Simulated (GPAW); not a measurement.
The system is SnS2 (Berndtite-2T).

```
Sn S
1.0
     3.63900    0.00000    0.00000
    -1.81950    3.15147    0.00000
     0.00000    0.00000    5.86800
Sn S
1 2
Direct
  0.00000 0.00000 0.00000
  0.66667 0.33333 0.75000
  0.33333 0.66667 0.25000
```

| Property | Result |
| --- | --- |
| Program | GPAW 26.7.0 |
| Task | single point |
| Functional | PBE |
| Potentials or basis | GPAW PAW data sets (gpaw-data 1.2.1) |
| Cutoff | 600 eV |
| Basis | pw |
| k mesh | 8 × 8 × 5 |
| Occupations | fermi-dirac, width 0.05 eV |
| Spin | no spin polarisation |

On this cell: pressure 4.0 GPa; largest force 0.216 eV/Å; band gap on the k mesh 1.47 eV, indirect (least direct gap 1.96 eV).

The same run follows on a disturbed copy (atoms moved at random, drawn with an rms of 0.05 Å):

```
Sn S
1.0
     3.63900    0.00000    0.00000
    -1.81950    3.15147    0.00000
     0.00000    0.00000    5.86800
Sn S
1 2
Direct
  0.99016 0.98852 0.00451
  0.66031 0.33255 0.74897
  0.33613 0.66775 0.24460
```

What does the disturbed cell give?

The energy moves by +11.0 meV/atom; pressure 4.7 GPa; largest force 0.887 eV/Å; band gap on the k mesh 1.46 eV, indirect (least direct gap 1.95 eV).

Forces in eV/Å, atoms in the order of the input:
```
Sn   0.093  0.270 -0.840
S    0.046 -0.103  0.031
S   -0.139 -0.167  0.808
```

Stress tensor (GPa, compression positive):
```
 4.84  0.12 -0.55
 0.12  4.59 -0.18
-0.55 -0.18  4.72
```

Caveats: spin-orbit coupling is left out, which moves the levels of the heavy elements; an odd mesh through Γ misses points on the zone boundary, where band edges often lie; this functional lacks dispersion, which binds the layers, so the pressure and a relaxed spacing across them are unreliable (some runs).

Of two timed runs behind this (PBE single point; inputs of 3 atoms), the shorter took 22 s of wall time and the longer 2 min, on one thread of AMD EPYC 7R13 (Zen 3) or Intel Xeon 6975P-C (Granite Rapids). The hosts were shared with other jobs.
